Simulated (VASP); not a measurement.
A run of VASP 6.6.1 is set up as follows.

The input INCAR:

```
PREC = Accurate
ENCUT = 900
EDIFF = 1E-7
ISMEAR = 0
SIGMA = 0.01
LREAL = False
LASPH = True
NELM = 100
ALGO = Normal
ISIF = 2
LWAVE = False
LCHARG = False
GGA = RE
IBRION = 2
NSW = 60
EDIFFG = -0.01
```

Contents of KPOINTS:

```
Automatic mesh
0
Gamma
  10 10 10
```

POSCAR

```
BAs
1.0
    0.0000000000      2.3885000000      2.3885000000
    2.3885000000      0.0000000000      2.3885000000
    2.3885000000      2.3885000000      0.0000000000
As B
1 1
Direct
    0.7537530000      0.7443340000      0.7520710000
    0.0061660000     -0.0069410000      0.0032180000
```

Potentials or basis: VASP PAW PBE potentials, release 64 (As, B_h).

The run is started by

```sh
$ cat potpaw_PBE.64/As/POTCAR potpaw_PBE.64/B_h/POTCAR > POTCAR
$ mpirun -np 1 vasp_std > vasp.out
```

Q: What does it give for the energy gained by relaxing?

A: 0.3 meV/atom.

Q: Estimate the band gap on the k mesh.

A: 1.20 eV, indirect (least direct gap 3.28 eV).

Step by step:
```
step  energy change (eV)  largest force (eV/Å)  pressure (GPa)
   1              0.0000                0.1518            5.33
   2             -0.0004                0.0971            5.32
   3             -0.0007                0.0011            5.32
```

Caveat: the PAW data sets were made with another functional, which shifts forces and pressure a little. A k mesh can miss the band edges.

Timing: the revPBE relaxation behind this (2 atoms in its input) took 12 min on one MPI rank of Intel Xeon Platinum 8488C (Sapphire Rapids). The host was shared with other jobs.
